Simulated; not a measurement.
# Ti2HC (P1) in the unnamed code: convergence with wavefunction cutoff

Aim: find how far wavefunction cutoff must go before the results for Ti2HC settle, at r2SCAN. This setting moves, with any that are tied to it; all else stays.

Everything below comes from runs of the unnamed code. Logs are shortened: lines on timing, memory, paths and dates and some standing lists are left out, and cuts for length are marked.

## (1) The cell of the first run

The typed cell holds 4 atoms: a = 5.117 Å, b = 5.117 Å, c = 5.117 Å, α = 35.22°, β = 35.22°, γ = 35.22°.

The cell comes from a database or a generator and needn't be the stable form of this composition.

The cell isn't the ideal one: atoms moved at random, drawn with an rms of 0.05 Å.

## (2) With wavefunction cutoff 400 eV

The input, input.yaml:

```yaml
crystal:
  lattice:
    - [1.5482797468, 0.8938997286, 4.794880309]
    - [-1.5482797468, 0.8938997286, 4.794880309]
    - [0.0, -1.7877994572, 4.794880309]
  atoms:
    - { symbol: Ti, position: [0.240863, 0.213361, 0.269297] }
    - { symbol: Ti, position: [0.750476, 0.760653, 0.756323] }
    - { symbol: C, position: [0.499725, 0.506416, 0.507365] }
    - { symbol: H, position: [-0.002192, -0.032124, 0.034828] }
hamiltonian:
  xc: r2scan
  pseudopotentials: { kind: paw, source: jth }
kpoints:
  mp_grid: { grid: [7, 7, 7] }
scf:
  occupations: { method: fermi_dirac, width: 0.05 }
output:
  forces: true
  stress: true
  eigenvalues: true
basis:
  ecutwfc: "400 eV"
```

Potentials or basis: JTH PAW.

Command:

```
> dft run input.yaml --threads 2 --pin off --max-ram 5632MiB --backend cpu --events-out ev --progress --plain --runs-dir out
```

It took 12 s on 2 threads of Arm Neoverse V2, shared host; peak memory 0.57 GiB.

What came out:

* Free energy: -5278.6667 eV
* Pressure: 2.9 GPa
* Largest force: 1.537 eV/Å
* Band gap on the k mesh: none (metal or under the smearing width)

## (3) With wavefunction cutoff 500 eV

input.yaml: that of step 2 with these lines changed.

```diff
@@ -22,2 +22,2 @@
 basis:
-  ecutwfc: "400 eV"
+  ecutwfc: "500 eV"
```

Potentials or basis: JTH PAW.

Command:

```
> dft run input.yaml --threads 2 --pin off --max-ram 5632MiB --backend cpu --events-out ev --progress --plain --runs-dir out
```

Run time: 15 s. Hardware: 2 threads of Arm Neoverse V2, shared host; peak memory 0.67 GiB.

What came out:

```yaml
Free_energy: -5278.6947 eV
Pressure: 2.8 GPa
Largest_force: 1.536 eV/Å
Band_gap_on_the_k_mesh: none (metal or under the smearing width)
```

## (4) With wavefunction cutoff 600 eV

input.yaml: that of step 3 with these lines changed.

```diff
@@ -22,2 +22,2 @@
 basis:
-  ecutwfc: "500 eV"
+  ecutwfc: "600 eV"
```

Command:

```
> dft run input.yaml --threads 2 --pin off --max-ram 5632MiB --backend cpu --events-out ev --progress --plain --runs-dir out
```

Run time: 22 s. Hardware: 2 threads of Arm Neoverse V2, shared host; peak memory 0.81 GiB.

Results:

| Item | Value |
| --- | --- |
| Free energy | -5278.7037 eV |
| Pressure | 2.8 GPa |
| Largest force | 1.536 eV/Å |
| Band gap on the k mesh | none (metal or under the smearing width) |

## (5) With wavefunction cutoff 700 eV

input.yaml: that of step 4 with these lines changed.

```diff
@@ -22,2 +22,2 @@
 basis:
-  ecutwfc: "600 eV"
+  ecutwfc: "700 eV"
```

Command:

```
> dft run input.yaml --threads 2 --pin off --max-ram 5632MiB --backend cpu --events-out ev --progress --plain --runs-dir out
```

It took 28 s on 2 threads of Arm Neoverse V2, shared host; peak memory 0.94 GiB.

Results:

```yaml
Free_energy: -5278.7134 eV
Pressure: 2.8 GPa
Largest_force: 1.535 eV/Å
Band_gap_on_the_k_mesh: none (metal or under the smearing width)
```

## (6) With wavefunction cutoff 850 eV

input.yaml: that of step 5 with these lines changed.

```diff
@@ -22,2 +22,2 @@
 basis:
-  ecutwfc: "700 eV"
+  ecutwfc: "850 eV"
```

Potentials or basis: JTH PAW.

Command:

```
> dft run input.yaml --threads 2 --pin off --max-ram 5632MiB --backend cpu --events-out ev --progress --plain --runs-dir out
```

It took 40 s on 2 threads of Arm Neoverse V2, shared host; peak memory 1.2 GiB.

Results (log left out):

```yaml
Free_energy: -5278.7256 eV
Pressure: 2.8 GPa
Largest_force: 1.535 eV/Å
Band_gap_on_the_k_mesh: none (metal or under the smearing width)
```

## (7) With wavefunction cutoff 1000 eV

input.yaml: that of step 6 with these lines changed.

```diff
@@ -22,2 +22,2 @@
 basis:
-  ecutwfc: "850 eV"
+  ecutwfc: "1000 eV"
```

Command:

```
> dft run input.yaml --threads 2 --pin off --max-ram 5632MiB --backend cpu --events-out ev --progress --plain --runs-dir out
```

It took 38 s on 2 threads of Arm Neoverse V2, shared host; peak memory 1.2 GiB.

It converged, with:

- Free energy: -5278.7287 eV
- Pressure: 2.8 GPa
- Largest force: 1.534 eV/Å
- Band gap on the k mesh: none (metal or under the smearing width)

## (8) With wavefunction cutoff 1200 eV

input.yaml: that of step 7 with these lines changed.

```diff
@@ -22,2 +22,2 @@
 basis:
-  ecutwfc: "1000 eV"
+  ecutwfc: "1200 eV"
```

Command:

```
> dft run input.yaml --threads 2 --pin off --max-ram 5632MiB --backend cpu --events-out ev --progress --plain --runs-dir out
```

Run time: 48 s. Hardware: 2 threads of Arm Neoverse V2, shared host; peak memory 1.5 GiB.

The run converged. Its results:

```yaml
Free_energy: -5278.7316 eV
Pressure: 2.8 GPa
Largest_force: 1.534 eV/Å
Band_gap_on_the_k_mesh: none (metal or under the smearing width)
```

## (9) With wavefunction cutoff 1400 eV

input.yaml: that of step 8 with these lines changed.

```diff
@@ -22,2 +22,2 @@
 basis:
-  ecutwfc: "1200 eV"
+  ecutwfc: "1400 eV"
```

Potentials or basis: JTH PAW.

Command:

```
> dft run input.yaml --threads 2 --pin off --max-ram 5632MiB --backend cpu --events-out ev --progress --plain --runs-dir out
```

Wall time 60 s (2 threads of Arm Neoverse V2, shared host); peak memory 1.8 GiB.

It converged, with:

```
Free energy            : -5278.7338 eV
Pressure               : 2.8 GPa
Largest force          : 1.533 eV/Å
Band gap on the k mesh : none (metal or under the smearing width)
```

## (10) With wavefunction cutoff 1700 eV

input.yaml: that of step 9 with these lines changed.

```diff
@@ -22,2 +22,2 @@
 basis:
-  ecutwfc: "1400 eV"
+  ecutwfc: "1700 eV"
```

Potentials or basis: JTH PAW.

Command:

```
> dft run input.yaml --threads 2 --pin off --max-ram 5632MiB --backend cpu --events-out ev --progress --plain --runs-dir out
```

What it wrote:

```text
Warning: the checks of this Ti dataset prove no rule for summing its radial tables, as where they were carried onto another mesh than they were made on, and Gregory's rule is taken, under which a leading mesh point left out moves its sums only by what lay on the interval it spanned. That does not make them correct, and they differ from Quantum ESPRESSO's on this file; a re-export a fraction of a mesh step off can move them. hamiltonian.pseudopotentials.radial_quadrature: simpson_from_first_knot sums it by `pw.x`'s rule; on a PAW file no value gives `pw.x`'s numbers. What more to know: hamiltonian.pseudopotentials.radial_quadrature, in the input reference
Warning: the checks of this C dataset prove no rule for summing its radial tables, as where they were carried onto another mesh than they were made on, and Gregory's rule is taken, under which a leading mesh point left out moves its sums only by what lay on the interval it spanned. That does not make them correct, and they differ from Quantum ESPRESSO's on this file; a re-export a fraction of a mesh step off can move them. hamiltonian.pseudopotentials.radial_quadrature: simpson_from_first_knot sums it by `pw.x`'s rule; on a PAW file no value gives `pw.x`'s numbers. What more to know: hamiltonian.pseudopotentials.radial_quadrature, in the input reference
Warning: the checks of this H dataset prove no rule for summing its radial tables, as where they were carried onto another mesh than they were made on, and Gregory's rule is taken, under which a leading mesh point left out moves its sums only by what lay on the interval it spanned. That does not make them correct, and they differ from Quantum ESPRESSO's on this file; a re-export a fraction of a mesh step off can move them. hamiltonian.pseudopotentials.radial_quadrature: simpson_from_first_knot sums it by `pw.x`'s rule; on a PAW file no value gives `pw.x`'s numbers. What more to know: hamiltonian.pseudopotentials.radial_quadrature, in the input reference
Warning: RAYON_NUM_THREADS=2 ignored (pool sized by the plan → 2); use --threads N
basis.fft_grid_basis auto: the FFT boxes are laid along the combinations [[1, 0, -1], [0, 1, -1], [0, 0, 1]] of the cell's own vectors, 3.097, 3.097 and 5.117 Å long. The dense box has 60×60×100 points. Along the cell's own vectors, as sized, it would have 100×100×100, 2.78 times as many. basis.fft_grid_basis: typed keeps the cell's own vectors: state it where this run's energies or levels are differenced outside the engine with another run's, or held beside a run that keeps those vectors.
Engine: dft, aarch64-unknown-linux-gnu
Pseudopotentials: kind: paw
Pseudopotential: Ti, paw, valence charge 12, recommended cutoff 1230 eV (normal), Ti.paw
Pseudopotential: C, paw, valence charge 4, recommended cutoff 780 eV (normal), C.paw
Pseudopotential: H, paw, valence charge 1, recommended cutoff 630 eV (normal), H.paw
Functional definition: r2SCAN
  parameter k0 = 0.174
  parameter k1 = 0.065
  parameter a1 = 4.9479
  exchange = r2scan_x(k0 = k0, k1 = k1, a1 = a1)
  correlation = r2scan_c
Crystal: 4 atoms, lattice volume = 39.817 Å³
Basis set: ecut = 1700 eV, 6363 PW (Γ), FFT grids on a1−a3, a2−a3, a3, exchange–correlation on 240×240×400 points (64 copies of the dense FFT grid, shifted against one another)
Bands: 19, of which v1, the nominal top of the filled ones, is band 15 counted from 1 (14 counted from 0)
Symmetry: 1 space group operations
Space group: P1 (ITA 1), of the structure as read, at distance tolerance 3.4e-5 Å
k-points: 172 of 343 (time reversal used)
Non-local potential: Ti, projectors of the file, l = 0: 2, l = 1: 2, l = 2: 2
Non-local potential: C, projectors of the file, l = 0: 2, l = 1: 2
Non-local potential: H, projectors of the file, l = 0: 2, l = 1: 1
PAW form: soft (Blöchl's): semilocal exchange-correlation on the pseudo side does not see the compensation charge
PAW frozen core: Ti, regenerated for the run's functional (the file was generated under x = pbe(κ = 0.804, μ = 0.2195149727645171), c = pbe(β = 0.06672455060314922))
PAW frozen core: C, regenerated for the run's functional (the file was generated under x = pbe(κ = 0.804, μ = 0.2195149727645171), c = pbe(β = 0.06672455060314922))
PAW one-centre angular grid: Ti, 590 points (default); XC on 160 Gauss nodes
PAW one-centre angular grid: C, 302 points (default); XC on 160 Gauss nodes
PAW one-centre angular grid: H, 302 points (default); XC on 160 Gauss nodes
Initial density: superposition of atomic densities (chi_scale 0.1, normalization cell, long waves kept (reshape's long-wave potential 0.02 eV rms))
Initial wavefunctions: pseudopotential atomic-orbital guess
Functional: x = r2scan, c = r2scan; τ floored in thin density (d = 2e-4 eV/Å³)
SCF iter   1: F=—  HF=-5283.952850 eV  |F-HF|=—  |Δ(HF+E_count)|=         —  Δρ=1.87e-1  dr2=2.00e1  dr2_τ=1.26e0  ethr=3.10e-3  ⟨swp⟩=5.5  Hψ=18767  notcnv=0
preconditioner: auto → Kerker (q_TF=auto, 2.588 Å⁻¹)  [metal: Δε(μ)=0.013 eV  Ē_g=8.856 eV  σ=0.050 eV  W_gap=0.06  n_scr=14 (ndim 8)  ℏωp=21.2 eV  f_vac=0.000  D(μ)=2.14/eV (n_scr^D=22)]
SCF iter   2: F=—  HF=-5278.954687 eV  |F-HF|=—  |Δ(HF+E_count)|=    5.00e0  Δρ=5.70e-2  dr2=1.84e0  dr2_τ=2.78e-1  ethr=3.10e-3  ⟨swp⟩=4.4  Hψ=9679  notcnv=0
SCF iter   3: F=—  HF=-5278.705651 eV  |F-HF|=—  |Δ(HF+E_count)|=   2.49e-1  Δρ=2.43e-2  dr2=1.58e-1  dr2_τ=7.18e-3  ethr=3.10e-3  ⟨swp⟩=2.7  Hψ=6503  notcnv=0
SCF iter   4: F=—  HF=-5278.745853 eV  |F-HF|=—  |Δ(HF+E_count)|=   4.02e-2  Δρ=1.08e-2  dr2=9.06e-2  dr2_τ=2.13e-3  ethr=5.46e-4  ⟨swp⟩=3.2  Hψ=5860  notcnv=0
SCF iter   5: F=—  HF=-5278.736041 eV  |F-HF|=—  |Δ(HF+E_count)|=   9.81e-3  Δρ=4.07e-3  dr2=1.36e-2  dr2_τ=2.59e-4  ethr=3.13e-4  ⟨swp⟩=3.2  Hψ=5220  notcnv=0
SCF iter   6: F=—  HF=-5278.736451 eV  |F-HF|=—  |Δ(HF+E_count)|=   4.10e-4  Δρ=3.92e-3  dr2=8.36e-3  dr2_τ=1.42e-4  ethr=4.69e-5  ⟨swp⟩=2.8  Hψ=6560  notcnv=0
SCF iter   7: F=—  HF=-5278.734722 eV  |F-HF|=—  |Δ(HF+E_count)|=   1.73e-3  Δρ=1.21e-3  dr2=8.48e-4  dr2_τ=6.03e-6  ethr=2.88e-5  ⟨swp⟩=2.1  Hψ=4874  notcnv=0
SCF iter   8: F=—  HF=-5278.734550 eV  |F-HF|=—  |Δ(HF+E_count)|=   1.72e-4  Δρ=2.72e-4  dr2=4.40e-5  dr2_τ=1.78e-7  ethr=2.92e-6  ⟨swp⟩=1.9  Hψ=4145  notcnv=0
SCF iter   9: F=—  HF=-5278.734577 eV  |F-HF|=—  |Δ(HF+E_count)|=   2.68e-5  Δρ=2.32e-5  dr2=4.06e-7  dr2_τ=1.31e-8  ethr=1.52e-7  ⟨swp⟩=2.0  Hψ=4398  notcnv=0
SCF iter  10: F=-5278.734577 eV  HF=-5278.734577 eV  |F-HF|=8.03e-9  |Δ(HF+E_count)|=   3.71e-8  Δρ=5.12e-6  dr2=1.81e-8  dr2_τ=2.81e-10  ethr=3.45e-10  ⟨swp⟩=7.6  Hψ=18492  notcnv=0
SCF 1 converged in 10 iterations: F = -5278.734577 eV  dr2 = 1.81e-8
SCF converged after 10 iterations
Free energy (F): -5278.734577 eV
Harris-Foulkes:  -5278.734577 eV  (|F-HF|=8.03e-9)
Internal energy: -5278.712982 eV  (E = F + TS)
E sigma→0 (E₀):  -5278.723779 eV
Entropy (-TS):   -0.021595 eV (-5.399 meV/atom)
Fermi energy:    14.219032 eV
--- Per-component energies (eV) ---
  E_band       = -297.024902
  E_kinetic    = 530.164366
  E_local      = -1833.024487  (includes V_loc(G=0)·N_el)
  E_nonlocal   = 259.780930
  E_hartree    = 671.513179
  E_xc         = -232.209087
  E_vxc        = -293.515347  (∫ρ·V_xc dr)
  E_paw        = -2179.272892  (= ΣΔE_a)
  E_vpaw       = -321.599815  (= ΣTr[D̂ρ^β])
  E_aug_tail   = 0.000001  (compensation charges beyond the density's cutoff)
  E_vtau       = 18.144686  (kinetic-family band-sum trace: ∫τ·v_τ [+ j·A + Jᵃ·Aᵃ] dr)
  E_ewald      = -2495.141088
  E_core_change = -0.523904  (= ΣΔE_core)
  E_smearing   = -0.021595  (= −TS)
  E_closure    = 0.000000  (closes the sum)
  Σ components = -5278.734577   (vs F -5278.734577, Δ=0.00e0)
--- Forces (eV/Å), atoms counted from 1 ---
  atom   1  Ti    -0.69443881     0.81393081     1.09825825
  atom   2  Ti     0.16100464    -0.23578362     0.01244827
  atom   3  C      0.60955193    -0.71866313    -1.17768365
  atom   4  H     -0.07611519     0.14051390     0.06690458
  max |Σ_I F_I| component: 7.26e-5 eV/Å
--- Stress (GPa, compression-positive) ---
        4.022951      -1.144117      -3.230246
       -1.144117       1.592816       3.640081
       -3.230246       3.640081       2.788451
  P = ⅓ Tr σ = 2.8014 GPa (28.014 kbar)
--- Band table (eV; the first three rows and the last of 172) ---
  k-point 0: bands = ["-45.0181", "-44.8469", "-20.5521", "-20.0674", "-20.0281", "-19.9308", "-19.9257", "-19.8988", "1.6078", "7.6722", "8.7318", "10.9504", "11.0629", "14.5318", "14.5370", "15.2792", "16.0700", "16.1387", "17.2001"]
  k-point 1: bands = ["-45.0061", "-44.8427", "-20.5179", "-20.1338", "-20.0490", "-19.9941", "-19.9385", "-19.9119", "1.9383", "7.4525", "9.1554", "10.9841", "11.0528", "14.1630", "14.7215", "15.2019", "15.5436", "16.1940", "17.1922"]
  k-point 2: bands = ["-44.9783", "-44.8338", "-20.4438", "-20.2769", "-20.1239", "-20.0897", "-19.9716", "-19.9541", "2.6654", "7.4136", "9.8576", "10.5543", "11.1743", "13.3910", "14.2805", "15.2337", "15.8436", "16.6047", "17.1008"]
  k-point 171: bands = ["-44.9549", "-44.8275", "-20.4445", "-20.3696", "-20.1444", "-20.1302", "-20.0435", "-19.9795", "3.1996", "8.0145", "9.3629", "10.7643", "11.2924", "12.7065", "13.6413", "16.0935", "16.6653", "16.8104", "17.2059"]
```

Run time: 79 s. Hardware: 2 threads of Arm Neoverse V2, shared host; peak memory 2.3 GiB.

What came out:

* Free energy: -5278.7346 eV
* Pressure: 2.8 GPa
* Largest force: 1.533 eV/Å
* Band gap on the k mesh: none (metal or under the smearing width)

## (11) Summary

| wavefunction cutoff | energy less the tightest run, at zero smearing (meV/atom) | pressure (GPa) | largest force (eV/Å) | SCF cycles | CPU time (s) | peak memory (GiB) |
| --- | --- | --- | --- | --- | --- | --- |
| 400 eV | 16.98 | 2.86 | 1.537 | 10 | 23 | 0.57 |
| 500 eV | 9.98 | 2.84 | 1.536 | 10 | 30 | 0.67 |
| 600 eV | 7.72 | 2.82 | 1.536 | 10 | 43 | 0.81 |
| 700 eV | 5.29 | 2.80 | 1.535 | 10 | 56 | 0.94 |
| 850 eV | 2.24 | 2.79 | 1.535 | 10 | 80 | 1.2 |
| 1000 eV | 1.47 | 2.80 | 1.534 | 10 | 75 | 1.2 |
| 1200 eV | 0.74 | 2.80 | 1.534 | 10 | 95 | 1.5 |
| 1400 eV | 0.19 | 2.80 | 1.533 | 10 | 120 | 1.8 |
| 1700 eV | 0.00 | 2.80 | 1.533 | 10 | 160 | 2.3 |

Against the tightest run, the energy stays within 1 meV/atom from 1200 eV on; the pressure stays within 0.1 GPa from 400 eV on; the largest force stays within 0.005 eV/Å from 400 eV on. The tightest run that finished is the yardstick and may itself not be fully converged.
